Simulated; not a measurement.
**Stiffness of BAs from strained cells**

```xyz
2
Lattice="0.0000 2.3885 2.3885 2.3885 0.0000 2.3885 2.3885 2.3885 0.0000" Properties=species:S:1:pos:R:3 pbc="T T T"
B     0.0000    0.0000    0.0000
As    3.5827    3.5827    3.5827
```

Atoms are numbered in the order listed.

The cell is COD entry 9008833, as deposited and not checked against the literature; nothing was relaxed.

Level of theory: DFT, PBE, all-electron LAPW, scalar-relativistic.

Numerical set-up: a Γ-centred 15×15×15 k mesh, Fermi–Dirac smearing of 0.03 eV, basis error target 0.25 meV/atom, no spin polarisation.

The unstrained cell is at 2.73 GPa. Large strains and very small stresses are left out. Each strain is applied once, with fractional coordinates held (clamped ions), and σ below is the change of stress, positive in tension. One finite strain gives stress–strain coefficients at this pressure with an error of the order of the strain times third-order constants, a few per cent for each per cent of strain.

(1) Estimate the stiffness probed by this change, and the stress that it gives: equal xy, yz and zx engineering shear strains of -1 %.

(2) Estimate the stiffness probed by this change, and the stress that it gives: equal xy, yz and zx engineering shear strains of +1 %.

Results:

(1) σxy = -1.73 GPa and γxy = 2εxy = -0.0100, so C44 (clamped ions) = σxy/γxy = 173 GPa.

(2) σxy = 1.67 GPa and γxy = 2εxy = 0.0100, so C44 (clamped ions) = σxy/γxy = 167 GPa.

Run times: 3 timed runs behind this (inputs of 2 atoms) took 37 to 66 s of wall time each, on one thread of Intel Xeon Platinum 8488C (Sapphire Rapids), where recorded. Launch command of the longest: `dft run input.yaml --threads 1 --pin off --max-ram 3072MiB --backend cpu --events-out ev --progress --plain --runs-dir out`. Some hosts were shared with other jobs. The program was a development build.
